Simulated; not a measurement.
# SrCo2As2 under changes of volume

One of the cells (18.149 Å³/atom); the others are scaled copies at fixed shape and fractional positions:

```xyz
5
Lattice="-1.9908 1.9908 5.7244 1.9908 -1.9908 5.7244 1.9908 1.9908 -5.7244" Properties=species:S:1:pos:R:3 pbc="T T T"
Sr    0.0000    0.0000    0.0000
As    0.0000    0.0000    7.4262
As    0.0000    0.0000    4.0226
Co    1.9908    0.0000    2.8622
Co    0.0000    1.9908    2.8622
```

The cell is a database's computed one.

```yaml
Program: an electronic-structure code
Functional: PBEsol
Potentials_or_basis: built-in PAW
Cutoff: "420 eV (not typed: the program's choice for these potentials)"
k_mesh: 9 × 9 × 9
Occupations: fermi-dirac, width 0.05 eV
Spin: collinear spin, ferromagnetic start
Starting_moments: "[0.0, 0.0, 0.0, 2.0, 2.0] μB"
```

```csv
volume (Å³/atom),energy over the lowest point (meV/atom),pressure (GPa),moment (μB per cell),largest force (eV/Å)
17.060,?,?,?,?
17.423,1.37,1.8,1.06,0.714
17.786,0.00,-0.5,1.08,0.480
18.149,3.60,-2.6,1.11,0.264
18.512,11.64,-4.4,1.14,0.066
18.875,23.64,-6.1,1.17,0.115
19.238,39.17,-7.6,1.19,0.282
```

Question: What does the run at 17.060 Å³/atom give?

Answer: Energy over the lowest point 8.32 meV/atom; pressure 4.4 GPa; moment 1.03 μB per cell; largest force 0.969 eV/Å.

Worked out: A Birch-Murnaghan fit of order 3 (a polynomial in V^(-2/3)) to the other rows has its minimum at 17.70 Å³/atom with B0 = V·E''(V) = 110 GPa and B' = 4.6 at fixed shape and positions, which overstates the stiffness. It gives 8.32 meV/atom at 17.060 Å³/atom, against the run's 8.32, and -dE/dV = 4.4 GPa, against 4.4. A straight line through the other rows of the moment, of slope 0.0748 μB per Å³/atom, extrapolates to 1.03 μB, against the run's 1.03.

Energies are extrapolated to zero smearing.

Caveats: the PAW data sets come from PBE, with cores solved anew for the run's functional, which leaves a small shift of forces and pressure.

Run times: 7 timed runs behind this (PBEsol single point; inputs of 5 atoms) needed 28 to 44 s of wall time each (median 34 s), on 2 threads of Arm Neoverse V2. Launch command: `dft run input.yaml --threads 2 --pin off --max-ram 5632MiB --backend cpu --events-out ev --progress --plain --runs-dir out`. The hosts were shared, so the times are rough. The program was a development build.
